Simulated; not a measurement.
Runs of the program on Pt. It takes space group P6_3/mmc (No. 194, hexagonal). The conventional cell has a = 2.761 Å, b = 2.761 Å, c = 4.792 Å, α = 90.00°, β = 90.00°, γ = 120.00°. Around Pt (site symmetry -6m2) lie 12 Pt at 2.76 to 2.88 Å. This isn't the form of Pt at room conditions, which is fcc.

```csv
task,level,cutoff (eV),pressure (GPa),V0 of scaled cells (Å³/atom),B0 (GPa)
equation of state,r2SCAN,-,-,(a),266
band structure,PBEsol,273,(b),-,-
equation of state,PBEsol,-,-,15.16,281
band structure,LDA,273,-15.6,-,-
```

Alike in all rows: potentials or basis all-electron LAPW, scalar-relativistic; no spin polarisation; cell as given; k mesh 11 × 11 × 6; smearing fermi-dirac 0.05 eV; basis error allowed 0.001 eV/atom.

Question: Estimate the missing entries.

Answer: (a) 15.43; (b) -10.7.

Caveats: the cell was scaled at fixed shape and fractional positions, which overstates the stiffness of a crystal with free parameters, most of all of layers and chains (some runs).

Runs at the PBE level aren't shown here.

Wall-clock times with 2 atoms in the input: LDA band structure, 62 s; PBEsol band structure, 67 s; PBEsol equation of state, 4.9 min; r2SCAN equation of state, 6 min. They ran on one thread of Intel Xeon at 2.7 GHz. This isn't a like-for-like benchmark. The hosts were shared with other jobs. The program was a development build.
